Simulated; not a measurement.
Bulk crystal (LaI) after relaxation:

```xyz
4
Lattice="3.9750 0.0000 0.0000 -1.9875 3.4424 0.0000 0.0000 0.0000 9.7211" Properties=species:S:1:pos:R:3 pbc="T T T"
La    0.0000    0.0000    0.0000
La    0.0000    0.0000    4.8605
I     0.0000    2.2950    2.4303
I     1.9875    1.1475    7.2908
```

Miller indices refer to the conventional cell of P6_3/mmc (No. 194), a = 3.975 Å, b = 3.975 Å, c = 9.721 Å, α = 90.00°, β = 90.00°, γ = 120.00°.

The (100) slab of 9 planes, 9.2 Å thick with 15 Å of vacuum as cut; outer planes I (top) and La (bottom).

Theory: DFT PBE, scalar-relativistic, plane waves, PAW. Cutoff 420 eV; k points 9×4×1 on the computed 12-atom cell (Γ-centred); Gaussian smearing, width 0.10 eV; no spin polarisation. The cell repeats along c with a dipole correction in the vacuum.

The slab's inner planes relax by over 3 % too, so it holds no bulk-like region.

With the atoms at the bulk's places:

For the slab as cut, the surface energy (mean of both faces) is 0.66 J/m². The work function is 4.08 eV (top), 3.04 eV (bottom) and the dipole of the slab along +c, per cell is -0.22 e·Å.

Problem. What changes when all atoms relax?

Solution. The energy falls by 0.051 J/m² a face, and the largest move is 0.29 Å.

* Surface energy (mean of both faces): 0.61 J/m²
* Work function: 4.01 eV (top), 2.72 eV (bottom)
* Dipole of the slab along +c, per cell: -0.27 e·Å

| plane (bottom to top) | atoms | spacing to next, bulk (Å) | relaxed (Å) | change (%) |
| --- | --- | --- | --- | --- |
| 1 | La2 | 1.147 | 0.689 | -40.0 |
| 2 | I | 1.147 | 1.539 | +34.1 |
| 3 | I | 1.147 | 1.010 | -11.9 |
| 4 | La2 | 1.147 | 1.146 | -0.1 |
| 5 | I | 1.147 | 1.108 | -3.5 |
| 6 | I | 1.147 | 1.168 | +1.8 |
| 7 | La2 | 1.147 | 1.303 | +13.6 |
| 8 | I | 1.147 | 0.923 | -19.5 |
| 9 | I |  |  |  |

With no bulk-like middle, the error of these values can't be bounded. Other terminations of this plane can be more stable.

Spin-orbit coupling is left out, which matters for the bands of heavy elements. The electron density reaches far into the vacuum, where a semilocal potential decays too fast, so work functions are less certain.

Worked out: the slab's 12 atoms lie 2.955 eV above the same atoms in the bulk. Shared over two faces of 38.64 Å² this is 38.2 meV/Å², and 1 eV/Å² is 16.02 J/m², which gives 0.61 J/m². The cut crosses 6 bonds a cell (neighbours within 10 % of the shortest distances), so each costs 0.49 eV on this count. The top two spacings change in opposite senses (-19.5 and +13.6 %). The faces differ by 1.29 eV because the slab carries a dipole: a dipole layer of p per area A shifts the vacuum level by e·p/(ε0·A) = 180.95 V·Å × 0.2746 e·Å / 38.64 Å² = 1.29 eV.

Relaxation is strongest at the La face, where the outer La plane sinks towards the adjacent I plane and the next spacing opens. This is the usual rumpling of an ionic surface: a cation stripped of its outer anions is drawn inwards and shielded by the larger, more polarisable iodide. The lower work function on this side fits exposed, electropositive La, whereas iodide at the other face puts negative charge outermost.

The change in dipole is less obvious. With fixed, equal and opposite ionic charges, the listed displacements would weaken it, yet it grows from -0.22 to -0.27 e·Å and the La-face work function falls. Electronic redistribution must therefore outweigh the ionic shifts, probably through the La 5d electrons that remain in this formally monovalent, electron-rich iodide and can respond to the altered surface field. Because the surface energy is a mean over two chemically different faces, it doesn't show which of them is cheaper to form.

Wall time of the runs, where recorded: PBE cell relaxation (4 atoms), 24 s; PBE single point (2 runs, 4 to 12 atoms), 8.5 to 49 s each; PBE relaxation (12 atoms), 5.3 min. They ran on 4 threads of Intel Xeon Platinum 8375C (Ice Lake). Launch command: `dft run input.yaml --threads 4 --pin off --max-ram 10240MiB --backend cpu --events-out ev --progress --plain --runs-dir out`. This isn't a like-for-like benchmark. The hosts were shared, so the times are rough. The program was a development build.
